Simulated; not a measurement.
## Pressure against volume: TiS

```cif
data_structure
_symmetry_space_group_name_H-M 'P-6m2'
_symmetry_Int_Tables_number 187
_cell_length_a 3.2672
_cell_length_b 3.2672
_cell_length_c 3.2171
_cell_angle_alpha 90.000
_cell_angle_beta 90.000
_cell_angle_gamma 120.000
_cell_volume 29.74
loop_
_atom_site_label
_atom_site_type_symbol
_atom_site_symmetry_multiplicity
_atom_site_Wyckoff_symbol
_atom_site_fract_x
_atom_site_fract_y
_atom_site_fract_z
_atom_site_occupancy
Ti1 Ti 1 e 0.66667 0.33333 0.00000 1
S1 S 1 b 0.00000 0.00000 0.50000 1
```

The runs use the primitive cell with vectors (3.267, 0.000, 0.000), (-1.634, 2.829, 0.000), (0.000, 0.000, 3.217) Å, to which the k mesh refers.

Structure from Materials Project entry mp-1018028 (possibly hypothetical), not relaxed further.

Levels of theory: DFT, PBEsol, all-electron LAPW, scalar-relativistic; DFT, PBEsol, PAW with the program's default frozen-core files, scalar-relativistic.

For LAPW: a Γ-centred 13×13×11 k mesh, Fermi–Dirac smearing of 0.05 eV, basis error target 0.25 meV/atom, no spin polarisation. PAW takes a cutoff of 420 eV at this cell (files made with PBE, cores remade for this functional). The runs share mesh, smearing and spin set-up. Plane-wave (PAW) pressures include the program's estimate of the Pulay term.

The cell above is scaled evenly, with fractional coordinates and shape held.

```csv
V/V(cell),V (Å³/atom),"P, LAPW (GPa)","P, PAW (GPa)"
0.9405,13.985,3.95,3.94
0.9800,14.572,-2.68,-2.70
1.0000,14.870,-5.53,-5.54
1.0200,15.167,-8.06,-8.08
1.0600,15.762,?,?
```

(1) Fill in the row V/V(cell) = 1.0600.

(2) What do Birch–Murnaghan fits to the pressures give?

## Answers

(1) P, LAPW (GPa) = -12.36, P, PAW (GPa) = -12.37.

(2) LAPW: V0 = 14.32 Å³/atom, B0 = 159 GPa, B0′ = 4.4; PAW: V0 = 14.32 Å³/atom, B0 = 159 GPa, B0′ = 4.4.

Time and hardware: 10 timed runs behind this (inputs of 2 atoms) needed 3.9 to 27 s of wall time each (median 18 s), on one thread of Intel Xeon Platinum 8488C (Sapphire Rapids). Launch command: `dft run input.yaml --threads 1 --pin off --max-ram 2048MiB --backend cpu --events-out ev --progress --plain --runs-dir out`. The hosts were shared, so the times are rough. The program was a development build.
